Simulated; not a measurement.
# InAs (P6_3mc): relaxation of cell and atoms with HISS

Aim: the relaxation of cell and atoms of InAs with HISS.

Program: an electronic-structure code. These are calculated values, not measurements. Logs are shortened: lines on timing, memory, paths and dates and some standing lists are left out, and cuts for length are marked.

## (1) The structure

Symmetry: P6_3mc, No. 186, hexagonal system. The conventional cell has a = 4.311 Å, b = 4.311 Å, c = 7.089 Å, α = 90.00°, β = 90.00°, γ = 120.00°. Around In (site symmetry 3m) lie 4 As at 2.64 to 2.65 Å. As (site symmetry 3m) has 4 In at 2.64 to 2.65 Å as nearest neighbours.

Measurements of this composition are mostly on another form, of space group No. 216.

## (2) Relaxation of cell and atoms, HISS

File input.yaml:

```yaml
crystal:
  lattice:
    - [4.3113997005, 0.0, 0.0]
    - [-2.1556998503, 3.7337816665, 0.0]
    - [0.0, 0.0, 7.08878558]
  atoms:
    - { symbol: In, position: [0.3333333333, 0.6666666667, 0.00058814] }
    - { symbol: In, position: [0.6666666667, 0.3333333333, 0.50058814] }
    - { symbol: As, position: [0.3333333333, 0.6666666667, 0.37491186] }
    - { symbol: As, position: [0.6666666667, 0.3333333333, 0.87491186] }
hamiltonian:
  xc: hiss
  pseudopotentials: { kind: paw }
kpoints:
  mp_grid: { grid: [4, 4, 2] }
scf:
  occupations: { method: fermi_dirac, width: 0.05 }
  exx: { singularity: none }
output:
  forces: true
  stress: true
relax:
  f_tol: 0.01
  max_steps: 40
  cell: { stress_tol: 0.05 }
```

Potentials or basis: built-in PAW.

Command:

```bash
$ dft run input.yaml --threads 2 --pin off --max-ram 5632MiB --backend cpu --events-out ev --progress --plain --runs-dir out
```

What it wrote:

```text
Warning: RAYON_NUM_THREADS=2 ignored (pool sized by the plan → 2); use --threads N
Engine: dft, aarch64-unknown-linux-gnu
Pseudopotentials: kind: paw
Pseudopotential: In, paw, valence charge 13, recommended cutoff 420 eV (normal), In.paw
Pseudopotential: As, paw, valence charge 15, recommended cutoff 420 eV (normal), As.paw
Functional definition: HISS
  parameter a = 0.6
  parameter omega_sr = 0.84/bohr
  parameter omega_lr = 0.20/bohr
  exchange = wpbe_x - a*(pbe_x_sr(omega_lr) - pbe_x_sr(omega_sr)) + a*(exact_x_sr(omega_lr) - exact_x_sr(omega_sr))
  correlation = pbe_c
Crystal: 4 atoms, lattice volume = 114.114 Å³
Basis set: ecut = 420 eV, 2237 PW (Γ), exchange–correlation on 60×60×96 points (8 copies of the dense FFT grid, shifted against one another)
Bands: 34, of which v1, the nominal top of the filled ones, is band 28 counted from 1 (27 counted from 0)
Symmetry: 12 space group operations
Space group: P63mc (ITA 186), of the structure as read, at distance tolerance 4.9e-5 Å
k-points: 8 of 32
Non-local potential: In, projectors of the file, l = 0: 2, l = 1: 2, l = 2: 2, l = 3: 2
Non-local potential: As, projectors of the file, l = 0: 2, l = 1: 2, l = 2: 3, l = 3: 1
PAW form: soft (Blöchl's): semilocal exchange-correlation on the pseudo side does not see the compensation charge
PAW frozen core: In, regenerated for the run's functional, and the local potential with it (the file was generated under x = pbe(κ = 0.804, μ = 0.2195149727645171), c = pbe(β = 0.06672455060314922))
PAW frozen core: As, regenerated for the run's functional, and the local potential with it (the file was generated under x = pbe(κ = 0.804, μ = 0.2195149727645171), c = pbe(β = 0.06672455060314922))
PAW one-centre angular grid: In, 590 points (default); XC on 64 Gauss nodes
PAW one-centre angular grid: As, 590 points (default); XC on 64 Gauss nodes
Initial density: superposition of atomic densities (neutral atoms: chi_scale 0, normalization atom), corrected by the library's trained network
Initial wavefunctions: pseudopotential atomic-orbital guess
Functional: x = wpbeh, c = pbe(β = 0.06672455060314922), warm-up for x = wpbeh + 0.6 (exact − pbe) at middle range (ω = 1.5873699446856468 to 0.37794522492515403 Å⁻¹), c = pbe(β = 0.06672455060314922)
SCF iter   1: F=—  HF=-20902.582039 eV  |F-HF|=—  |Δ(HF+E_count)|=         —  Δρ=2.66e-3  dr2=1.71e-2  ethr=1.77e-3  ⟨swp⟩=8.5  Hψ=1145  notcnv=0
preconditioner: auto → none  [insulator: Δε(μ)=0.585 eV  Ē_g=13.992 eV  σ=0.050 eV  W_gap=0.55  n_scr=22 (ndim 8)  ℏωp=20.9 eV  f_vac=0.106  D(μ)=0.73/eV (n_scr^D=2)]
iter 2 solved again at ethr=2.34e-6 eV; its pass at ethr=3.05e-5 eV (dr2=1.31e-3 eV) is discarded
SCF iter   2: F=—  HF=-20902.577346 eV  |F-HF|=—  |Δ(HF+E_count)|=   4.69e-3  Δρ=1.13e-3  dr2=1.36e-3  ethr=2.34e-6  ⟨swp⟩=4.1  Hψ=1412  notcnv=0  defer=3
SCF iter   3: F=—  HF=-20902.576935 eV  |F-HF|=—  |Δ(HF+E_count)|=   4.11e-4  Δρ=4.80e-4  dr2=1.69e-4  ethr=2.34e-6  ⟨swp⟩=4.2  Hψ=636  notcnv=0  defer=3
SCF iter   4: F=—  HF=-20902.577000 eV  |F-HF|=—  |Δ(HF+E_count)|=   6.56e-5  Δρ=8.00e-5  dr2=9.32e-6  ethr=3.02e-7  ⟨swp⟩=3.4  Hψ=642  notcnv=0  defer=2
SCF iter   5: F=—  HF=-20902.576999 eV  |F-HF|=—  |Δ(HF+E_count)|=   1.45e-6  Δρ=2.63e-5  dr2=5.32e-7  ethr=1.66e-8  ⟨swp⟩=3.8  Hψ=668  notcnv=0  defer=2
SCF iter   6: F=—  HF=-20902.576999 eV  |F-HF|=—  |Δ(HF+E_count)|=   2.79e-7  Δρ=9.03e-6  dr2=8.58e-8  ethr=9.50e-10  ⟨swp⟩=4.1  Hψ=828  notcnv=0  defer=2
SCF iter   7: F=—  HF=-20902.576999 eV  |F-HF|=—  |Δ(HF+E_count)|=   3.51e-8  Δρ=2.58e-6  dr2=1.43e-8  ethr=1.53e-10  ⟨swp⟩=3.5  Hψ=732  notcnv=0  defer=1
SCF iter   8: F=—  HF=-20902.576999 eV  |F-HF|=—  |Δ(HF+E_count)|=   3.91e-9  Δρ=7.30e-7  dr2=5.80e-10  ethr=2.55e-11  ⟨swp⟩=3.9  Hψ=635  notcnv=0  defer=1
SCF iter   9: F=-20902.576999 eV  HF=-20902.576999 eV  |F-HF|=7.28e-12  |Δ(HF+E_count)|=  1.75e-10  Δρ=1.23e-7  dr2=1.83e-11  ethr=1.04e-12  ⟨swp⟩=4.4  Hψ=802  notcnv=0
SCF 1 converged in 9 iterations: F = -20902.576999 eV  dr2 = 1.83e-11
Initial density: handed on by an earlier stage of this run
Initial wavefunctions: those handed on with the density
Functional: x = wpbeh + 0.6 (exact − pbe) at middle range (ω = 1.5873699446856468 to 0.37794522492515403 Å⁻¹), c = pbe(β = 0.06672455060314922)
Exchange kernel: α = 0.0000 at short range, 0.6000 at middle range (ω = 1.5874, 0.3779 Å⁻¹), several ranges, finite q→0 limit: no correction, no radius, q-mesh 4×4×2, nearest image of the exchange supercell L = 14.18 Å, pair-density grid 20×20×36, without the augmentation charges, whose exchange is taken in its separable form by FFT convolution over the k-point mesh (sized by the pseudopotential files, 25×25×48 at the most), smooth part of the exact exchange by density-matrix convolution
Frozen-core exchange: fock
iter 1 solved again at ethr=6.55e-5 eV; its pass at ethr=1.00e-1 eV (dr2=3.67e-2 eV) is discarded
SCF iter   1: F=—  HF=-20911.449558 eV  |F-HF|=—  |Δ(HF+E_count)|=         —  Δρ=7.97e-3  dr2=4.50e-2  ethr=6.55e-5  ⟨swp⟩=5.2  Hψ=1530  notcnv=0
preconditioner: auto → none  [insulator: Δε(μ)=0.507 eV  Ē_g=16.670 eV  σ=0.050 eV  W_gap=0.99  n_scr=22 (ndim 8)  ℏωp=20.9 eV  f_vac=0.099  D(μ)=0.02/eV (n_scr^D=0)]
SCF iter   2: F=—  HF=-20911.435057 eV  |F-HF|=—  |Δ(HF+E_count)|=   1.45e-2  Δρ=3.28e-3  dr2=1.50e-2  ethr=6.55e-5  ⟨swp⟩=3.0  Hψ=662  notcnv=0
SCF iter   3: F=—  HF=-20911.484249 eV  |F-HF|=—  |Δ(HF+E_count)|=   4.92e-2  Δρ=2.05e-3  dr2=4.60e-3  ethr=1.04e-5  ⟨swp⟩=4.5  Hψ=793  notcnv=0
[... 163 lines left out ...]
preconditioner: auto → none  [insulator: Δε(μ)=0.881 eV  Ē_g=17.246 eV  σ=0.050 eV  W_gap=1.00  n_scr=22 (ndim 8)  ℏωp=21.1 eV  f_vac=0.096  D(μ)=0.00/eV (n_scr^D=0)]
iter 2 solved again at ethr=1.86e-10 eV; its pass at ethr=2.06e-9 eV (dr2=1.04e-7 eV) is discarded
SCF iter   2: F=—  HF=-20911.497419 eV  |F-HF|=—  |Δ(HF+E_count)|=   7.46e-7  Δρ=2.26e-5  dr2=6.08e-7  ethr=1.86e-10  ⟨swp⟩=3.2  Hψ=1184  notcnv=0  defer=1
SCF iter   3: F=—  HF=-20911.497428 eV  |F-HF|=—  |Δ(HF+E_count)|=   8.26e-6  Δρ=1.66e-5  dr2=2.26e-7  ethr=1.86e-10  ⟨swp⟩=5.0  Hψ=943  notcnv=0  defer=27
SCF iter   4: F=—  HF=-20911.497428 eV  |F-HF|=—  |Δ(HF+E_count)|=   1.17e-7  Δρ=6.10e-6  dr2=9.80e-9  ethr=1.86e-10  ⟨swp⟩=5.1  Hψ=903  notcnv=0  defer=10
SCF iter   5: F=-20911.497428 eV  HF=-20911.497428 eV  |F-HF|=3.57e-10  |Δ(HF+E_count)|=   3.43e-9  Δρ=8.57e-7  dr2=1.59e-9  ethr=1.24e-11  ⟨swp⟩=3.9  Hψ=643  notcnv=0  defer=8
SCF 16 stopped early in 5 iterations: F = -20911.497428 eV  dr2 = 1.59e-9
  Residual-converged pass: ⟨swp⟩=3.0  Hψ=580  notcnv=0  max |occ|·‖R‖ = 1.2e-6 eV (tolerance 1.2e-6 eV)  dr2=1.62e-9  dr2_onsite=2.42e-10  max |Δocc| = 6.4e-15
hybrid outer 1: dexx = +8.583e-6 eV, tail = 4.08e-8 eV
Exchange kernel: α = 0.0000 at short range, 0.6000 at middle range (ω = 1.5874, 0.3779 Å⁻¹), several ranges, finite q→0 limit: no correction, no radius, q-mesh 4×4×2, nearest image of the exchange supercell L = 14.01 Å, pair-density grid 20×20×36, without the augmentation charges, whose exchange is taken in its separable form by FFT convolution over the k-point mesh (sized by the pseudopotential files, 25×25×48 at the most), smooth part of the exact exchange by density-matrix convolution
Frozen-core exchange: fock
SCF iter   1: F=—  HF=-20911.497428 eV  |F-HF|=—  |Δ(HF+E_count)|=         —  Δρ=2.37e-6  dr2=3.44e-9  ethr=3.64e-10  ⟨swp⟩=13.4  Hψ=908  notcnv=0
preconditioner: auto → none  [insulator: Δε(μ)=0.881 eV  Ē_g=16.810 eV  σ=0.050 eV  W_gap=1.00  n_scr=22 (ndim 8)  ℏωp=21.1 eV  f_vac=0.096  D(μ)=0.00/eV (n_scr^D=0)]
SCF iter   2: F=—  HF=-20911.497428 eV  |F-HF|=—  |Δ(HF+E_count)|=   1.50e-9  Δρ=2.95e-7  dr2=1.95e-10  ethr=5.96e-12  ⟨swp⟩=4.0  Hψ=712  notcnv=0
SCF iter   3: F=—  HF=-20911.497428 eV  |F-HF|=—  |Δ(HF+E_count)|=  6.77e-10  Δρ=2.50e-7  dr2=8.27e-11  ethr=1.00e-12  ⟨swp⟩=4.6  Hψ=657  notcnv=0
SCF iter   4: F=-20911.497428 eV  HF=-20911.497428 eV  |F-HF|=7.28e-12  |Δ(HF+E_count)|=  3.27e-11  Δρ=4.37e-8  dr2=5.03e-12  ethr=1.00e-12  ⟨swp⟩=2.0  Hψ=498  notcnv=0
SCF 17 converged in 4 iterations: F = -20911.497428 eV  dr2 = 5.03e-12
  Residual-converged pass: ⟨swp⟩=3.9  Hψ=726  notcnv=0  max |occ|·‖R‖ = 1.3e-7 eV (tolerance 1.3e-7 eV)  dr2=5.01e-12  dr2_onsite=1.50e-13  max |Δocc| = 1.6e-14
hybrid outer 2: dexx = +8.736e-10 eV, tail = 5.16e-11 eV, Δε = 3.66e-5 eV (about 1.61e-6 eV left of the loop's levels), ΔF = 2.40e-5 eV/Å (tail 1.33e-5)
relax step   5: F+E_penalty+E_count = -20911.49742786 eV  Δ(F+E_penalty+E_count) = +9.687e-4 eV  max|allowed force component| = 3.695e-3 eV/Å  Δτ_max = 0.0000 Å  P = -0.001 GPa  Ω = 111.550 Å³  stress off target by 9.07e-3 GPa  SCF on the basis re-selected at this cell (its energy is not comparable with the rows above)  (9 SCF iters)
basis re-selected at this cell: Δ(F+E_penalty+E_count) = +9.687e-4 eV, ΔP = -0.000 GPa vs the last step (what re-selecting the basis moved, of the pressure what is left beyond the Pulay correction that the steps carried, after the strain that the cell walked since its last selection, with what the two solves' SCF thresholds leave and, on support functions, any second-order correction that the steps lacked; it is no measure of the basis error at this ecutwfc). This SCF's stress stands 9.07e-3 GPa from its target on what of the cell is left free (relax.cell.stress_tol is 5.00e-2 GPa) and its largest allowed force component is 3.70e-3 eV/Å (relax.f_tol is 1.00e-2 eV/Å): within both
hybrid SCF converged: 2 outer / 9 inner (+0 warm-up), last move |dexx| = 8.74e-10 eV, tail = 5.16e-11 eV
Stability not checked: this state was not tested for a lower state beside it, because the functional holds exact exchange (a hybrid, or Hartree-Fock), whose exchange loop this test does not read (fock_operator; see scf.lower_state_search)
Free energy (F): -20911.497428 eV
Frozen-core exchange: fock
Harris-Foulkes:  -20911.497428 eV  (|F-HF|=7.28e-12)
Internal energy: -20911.497414 eV  (E = F + TS)
E sigma→0 (E₀):  -20911.497421 eV
Entropy (-TS):   -0.000014 eV (-0.003 meV/atom)
Fermi energy:    7.649587 eV
--- Per-component energies (eV) ---
  E_band       = -797.373684
  E_kinetic    = 693.670626
  E_local      = -6595.328956  (includes V_loc(G=0)·N_el)
  E_nonlocal   = -611.446401
  E_hartree    = 3194.926836
  E_xc         = -450.385337
  E_vxc        = -270.945200  (∫ρ·V_xc dr)
  E_exx        = -188.925936  (= α·E_x^exact, valence–valence)
  E_paw        = -11936.837320  (= ΣΔE_a)
  E_vpaw       = -25.325546  (= ΣTr[D̂ρ^β])
  E_aug_tail   = 0.000069  (compensation charges beyond the density's cutoff)
  E_ewald      = -5024.062068
  E_core_change = 6.891071  (= ΣΔE_core)
  E_smearing   = -0.000014  (= −TS)
  E_closure    = -0.000000  (closes the sum)
  Σ components = -20911.497428   (vs F -20911.497428, Δ=0.00e0)
--- Forces (eV/Å), atoms counted from 1 ---
  atom   1  In    -0.00000000     0.00000000    -0.00369503
  atom   2  In     0.00000000    -0.00000000    -0.00369503
  atom   3  As    -0.00000000    -0.00000000     0.00369551
  atom   4  As     0.00000000     0.00000000     0.00369551
  max |Σ_I F_I| component: 9.66e-7 eV/Å
--- Stress (GPa, compression-positive) ---
       -0.005813       0.000000       0.000000
        0.000000      -0.005813      -0.000000
        0.000000      -0.000000       0.009070
  P = ⅓ Tr σ = -0.0009 GPa (-0.009 kbar)
--- Band table (eV; the first three rows and the last of 8) ---
  k-point 0: bands = ["-31.5003", "-31.5002", "-31.4934", "-31.4934", "-31.4932", "-31.4932", "-31.4833", "-31.4833", "-31.4831", "-31.4831", "-9.9310", "-9.7990", "-9.7898", "-9.7898", "-9.7658", "-9.7658", "-9.6638", "-9.6638", "-9.6409", "-9.6409", "-6.7184", "-4.9348", "0.6992", "5.9754", "5.9754", "7.1094", "7.1893", "7.1893", "8.0704", "8.8009"]
  k-point 1: bands = ["-31.5002", "-31.5002", "-31.4933", "-31.4933", "-31.4933", "-31.4933", "-31.4832", "-31.4832", "-31.4832", "-31.4832", "-9.8673", "-9.8673", "-9.7789", "-9.7789", "-9.7789", "-9.7789", "-9.6513", "-9.6513", "-9.6513", "-9.6513", "-5.9907", "-5.9907", "3.1664", "3.1664", "6.5188", "6.5188", "6.5188", "6.5188", "9.4396", "9.4396"]
  k-point 2: bands = ["-31.5001", "-31.5000", "-31.4935", "-31.4934", "-31.4933", "-31.4931", "-31.4833", "-31.4831", "-31.4830", "-31.4828", "-9.9597", "-9.8613", "-9.7787", "-9.7705", "-9.7396", "-9.7393", "-9.6721", "-9.6594", "-9.6533", "-9.6357", "-6.0681", "-4.5333", "0.8904", "3.5128", "3.8912", "5.1468", "6.3158", "6.5667", "9.9801", "10.1582"]
  k-point 7: bands = ["-31.5000", "-31.5000", "-31.4935", "-31.4935", "-31.4932", "-31.4932", "-31.4831", "-31.4831", "-31.4828", "-31.4828", "-9.9464", "-9.9464", "-9.7458", "-9.7458", "-9.7374", "-9.7374", "-9.6631", "-9.6631", "-9.6474", "-9.6474", "-4.6794", "-4.6794", "1.0147", "1.0147", "4.1177", "4.1177", "5.4054", "5.4054", "10.4661", "10.4661"]
  guard bands above this table: 4 of the run's 34 bands. The solve was not asked for them (output.publish_guard_bands: true or output.eigenvalues: true publishes all)
--- Relaxed structure (4 steps of the walk, 4 accepted, 1 SCFs on fresh bases) ---
  F+E_penalty+E_count = -20911.49742786 eV   max|allowed force component| = 3.695e-3 eV/Å   (the final SCF, on the basis selected at the relaxed cell)
  cell:  # Å, volume = 111.5503 Å³
    - [4.288709214978782, 2.871555948635681e-11, 8.559513773589243e-35]
    - [-2.1443546075142597, 3.7141311296016846, 1.5487593438059033e-34]
    - [1.4073517192554388e-34, 3.752937918014504e-34, 7.003042761698146]
  atoms:
    - { symbol: In, position: [0.33333333333333326, 0.6666666666666665, 0.00021796268743466666] }
    - { symbol: In, position: [0.6666666666666666, 0.33333333333333326, 0.5002179626874345] }
    - { symbol: As, position: [0.33333333333333326, 0.6666666666666665, 0.3752820373125653] }
    - { symbol: As, position: [0.6666666666666666, 0.33333333333333326, 0.8752820373125652] }
```

Run time: 2.2 min. Hardware: 2 threads of Arm Neoverse V2, shared host; peak memory 1.4 GiB.

Results:

| Item | Value |
| --- | --- |
| Free energy | -20911.4974 eV |
| Relaxed volume | 27.89 Å³/atom |
| Relaxed cell | a = 4.289 Å, b = 4.289 Å, c = 7.003 Å, α = 90.00°, β = 90.00°, γ = 120.00° |
| Space group after relaxing (to 0.05 Å) | P6_3mc (No. 186) |
| Energy gained by relaxing | 3.1 meV/atom |
| Ionic steps | 5 |
| Pressure after relaxing | 0.0 GPa |
| Largest force after relaxing | 0.004 eV/Å |
| Band gap on the k mesh | 0.88 eV, direct |

Forces in eV/Å, atoms in the order of the input:
```
In   0.000  0.000 -0.004
In   0.000  0.000 -0.004
As   0.000  0.000  0.004
As   0.000  0.000  0.004
```

Step by step:
```csv
step,energy change (eV),largest force (eV/Å),volume (Å³)
1,0.0000,0.0112,114.11
2,-0.0073,0.0004,109.78
3,-0.0134,0.0036,111.62
4,-0.0134,0.0037,111.55
5,-0.0124,0.0037,111.55
```

Final structure:
```
In As
1.0
     4.28871    0.00000    0.00000
    -2.14435    3.71413    0.00000
     0.00000    0.00000    7.00304
In As
2 2
Direct
  0.33333 0.66667 0.00022
  0.66667 0.33333 0.50022
  0.33333 0.66667 0.37528
  0.66667 0.33333 0.87528
```

Levels at points of the mesh, in eV from the valence-band top:
```csv
k point,band 25,band 26,band 27,band 28,band 29,band 30
"(0.00, 0.00, 0.00)",-1.21,-0.08,0.00,0.00,0.88,1.61
"(0.00, 0.00, -0.50)",-0.67,-0.67,-0.67,-0.67,2.25,2.25
"(0.00, -0.50, 0.00)",-3.87,-2.65,-2.14,-1.15,2.42,3.16
"(0.00, -0.50, -0.50)",-2.02,-2.02,-2.00,-2.00,2.28,2.28
```

Caveat: the k mesh is coarse (spacing up to 0.44 Å⁻¹), so the values aren't converged, least of all with exact exchange; the plane-wave basis is chosen anew once the cell has moved, so the energies of steps on either side of that aren't comparable; spin-orbit coupling is left out, which moves the levels of the heavy elements; the PAW data sets come from PBE, with cores solved anew for the run's functional, which leaves a small shift of forces and pressure.
